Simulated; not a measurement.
# BeH2O2: field gradients at two levels of theory

Cell: a structure deposited in the COD, ions relaxed with PBE at fixed cell.

Space group P2_12_12_1 (No. 19); a = 4.5356, b = 4.6317, c = 7.0379 Å.

| site | Wyckoff | site symmetry | x | y | z |
| --- | --- | --- | --- | --- | --- |
| Be | 4a | 1 | 0.0427 | 0.6923 | 0.6260 |
| H5 | 4a | 1 | 0.2762 | 0.0894 | 0.5787 |
| H9 | 4a | 1 | 0.3526 | 0.4108 | 0.7848 |
| O13 | 4a | 1 | 0.1713 | 0.1146 | 0.0566 |
| O17 | 4a | 1 | 0.1557 | 0.3938 | 0.7257 |

One atom of each set is listed.

First run. Computed with an electronic-structure code: DFT, PBE, plane waves and PAW, scalar-relativistic, 420 eV cutoff, Γ-centred 5×5×3 k-points, Fermi–Dirac smearing 0.02 eV.

| site | V_zz (10²¹ V/m²) | η |
| --- | --- | --- |
| Be | 0.064 | 0.82 |
| H5 | 3.39 | 0.05 |
| H9 | 3.33 | 0.05 |
| O13 | 9.97 | 0.53 |
| O17 | 9.86 | 0.50 |

Second run. The same atoms and settings, except that the functional is PBEsol.

Problem. Given the first result, estimate the second.

Solution. 

```
site   V_zz     η  change of V_zz
  Be  0.062  0.83            0.00
  H5   3.44  0.05           +0.05
  H9   3.38  0.04           +0.05
 O13   9.51  0.54           -0.46
 O17   9.41  0.51           -0.45
```

The largest change of V_zz is on O13, from 9.97 to 9.51. In per cent, |V_zz| changes by +1 to +2 on H, -5 on O (all sites that start above 0.5).

Time and hardware: of two timed runs behind this (inputs of 20 atoms), the shorter needed 9.1 s of wall time and the longer 28 s, on one thread of Intel Xeon 6975P-C (Granite Rapids). Launch command: `dft run input.yaml --threads 1 --pin off --max-ram 2560MiB --backend cpu --events-out ev --progress --plain --runs-dir out`. The hosts were shared with other jobs. The program was a development build.
